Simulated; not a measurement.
Runs of the program on SiRu. Symmetry: P2_13, No. 198, cubic system. Conventional cell: a = 4.709 Å, b = 4.709 Å, c = 4.709 Å, α = 90.00°, β = 90.00°, γ = 90.00°. Around Ru (site symmetry 3) lie 7 Si at 2.38 to 2.70 Å. Around Si (site symmetry 3) lie 7 Ru at 2.38 to 2.70 Å. The cell comes from a database or a generator and needn't be the stable form of this composition.

```tsv
task	level	k mesh	cutoff (eV)	smearing	points for each segment of the path	level	run kind	gap on the mesh (eV)	V0 of scaled cells (Å³/atom)	B0 (GPa)	largest force (eV/Å)
band structure	PBE	6 × 6 × 6	420	fermi-dirac 0.05 eV	10	-	-	(a)	-	-	0.10
equation of state	PBEsol	6 × 6 × 6	420	fermi-dirac 0.05 eV	-	-	-	-	12.93	263	-
equation of state	LDA	6 × 6 × 6	420	fermi-dirac 0.05 eV	-	-	-	-	12.71	274	-
band structure	HSE06	4 × 4 × 4	420	fixed	-	hse06	scf	(b)	-	-	(c)
equation of state	r2SCAN	6 × 6 × 6	500	fermi-dirac 0.05 eV	-	-	-	-	13.02	262	-
```

Alike in all rows: potentials or basis built-in PAW; no spin polarisation; cell as given.

Task: Fill in the values left out.

Result: (a) 0.27; (b) 0.75; (c) 0.18.

Caveats: the PAW data sets come from PBE, with cores solved anew for the run's functional, which leaves a small shift of forces and pressure (some runs); the cell was scaled at fixed shape and fractional positions, which overstates the stiffness of a crystal with free parameters, most of all of layers and chains (some runs).

A k mesh can miss the band edges, and the runs leave out spin-orbit coupling on Ru.

Not every run made on this cell is shown here.

Time and hardware: 5 timed runs behind this (inputs of 8 atoms) needed 18 to 82 s of wall time each (median 24 s), on 2 to 4 threads of various AMD EPYC, Arm Neoverse and Intel Xeon processors, plus one NVIDIA H100 GPU for one of the runs. Among them: PBE band structure, 18 s on 4 threads; r2SCAN equation of state, 82 s on 4 threads. This isn't a like-for-like benchmark. The hosts were shared with other jobs. The program was a development build.
